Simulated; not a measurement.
ZrB2, one structure, two calculations

Cell: an entry of the Crystallography Open Database (COD), whose atoms a relaxation with PBE at fixed cell left in place.

```cif
data_structure
_symmetry_space_group_name_H-M 'P 1'
_symmetry_Int_Tables_number 1
_cell_length_a 3.1700
_cell_length_b 3.1700
_cell_length_c 3.5330
_cell_angle_alpha 90.000
_cell_angle_beta 90.000
_cell_angle_gamma 120.000
_cell_volume 30.75
loop_
_atom_site_label
_atom_site_type_symbol
_atom_site_fract_x
_atom_site_fract_y
_atom_site_fract_z
_atom_site_occupancy
Zr1 Zr 0.00000 0.00000 0.00000 1
B2 B 0.33333 0.66667 0.50000 1
B3 B 0.66667 0.33333 0.50000 1
```

Atom numbers follow the list; atoms alike are taken as one site, whose name carries the number of the first.

First run. All values are calculated (DFT, PBE, plane waves and PAW, scalar-relativistic, 420 eV cutoff, Γ-centred 17×17×13 k-points, Fermi–Dirac smearing 0.05 eV), not measured.

| site | atom | V_zz (10²¹ V/m²) | η |
| --- | --- | --- | --- |
| Zr | 1 | 4.54 | 0.00 |
| B | 2 | 0.058 | 0.00 |

Second run. The same atoms and settings, except that the functional is LDA.

Problem. Given the first result, estimate the second.

Solution. 

```csv
site,atom,V_zz,η,change of V_zz
Zr,1,4.83,0.00,+0.29
B,2,0.071,0.00,+0.01
```

The largest change of V_zz is on Zr, from 4.54 to 4.83. In per cent, |V_zz| changes by +6 on Zr (all sites that start above 2).

With no gap above 0.1 eV, as in a metal, the gradients can converge slowly in k. Without spin–orbit coupling (the program notes it for Zr) the gradients can shift by some per cent, and by up to a factor of two, as the program warns.
For the second run: At this cell the LDA pressure is -9 GPa, so with LDA the cell would shrink if it were relaxed.

Time and hardware: of two timed runs behind this (inputs of 3 atoms), the shorter needed 1.4 s of wall time and the longer 1.6 s, on 4 threads of Intel Xeon 6975P-C (Granite Rapids). Launch command: `dft run input.yaml --threads 4 --pin off --max-ram 8192MiB --backend cpu --events-out ev --progress --plain --runs-dir out`. The hosts were shared, and the program was a development build.
